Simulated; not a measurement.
Space group Pm-3m (No. 221). a = 3.056 Å, b = 3.056 Å, c = 3.056 Å, α = 90.00°, β = 90.00°, γ = 90.00°
```csv
atom,site,symmetry,x,y,z
Ga,1a,m-3m,0.0000,0.0000,0.0000
Ir,1b,m-3m,0.5000,0.5000,0.5000
```

Equation of state of this GaIr structure (not necessarily the ground state), with shape and atoms relaxed at each volume where symmetry leaves them free. It has no gap at any of these volumes. Computed with an electronic-structure code, DFT PBE, scalar-relativistic, plane waves, PAW.

Cutoff 420 eV; k points 14×14×14 on the computed 2-atom cell (Γ-centred); Gaussian smearing, width 0.10 eV; no spin polarisation.

| V (Å³/atom) | E − E(largest V) (meV/atom) | P (GPa) |
| --- | --- | --- |
| 12.563 | 100.04 | 38.20 |
| 12.991 | 14.76 | 25.97 |
| 13.419 | -40.55 | 15.72 |
| 13.848 | -70.73 | 7.16 |
| 14.276 | -79.93 | 0.00 |
| 14.704 | -71.65 | -5.96 |
| 15.133 | -48.85 | -10.91 |
| 15.704 | 0.00 | -16.24 |

Problem. Fit a third-order Birch–Murnaghan equation to E(V).

Solution. V0 = 14.28 Å³/atom, B0 = 217 GPa, B0' = 5.0.

Spin-orbit coupling is left out, which matters for the bands of heavy elements.

Wall times with 2 atoms in the input, where recorded: PBE cell relaxation, 1.9 s on 4 threads of AMD EPYC 9R45 (Zen 5); PBE single point (6 runs), 4.1 to 5.3 s each on one thread (processor not recorded). Each time covers all that its run computed. Some hosts were shared, so the times are rough. The program was a development build.
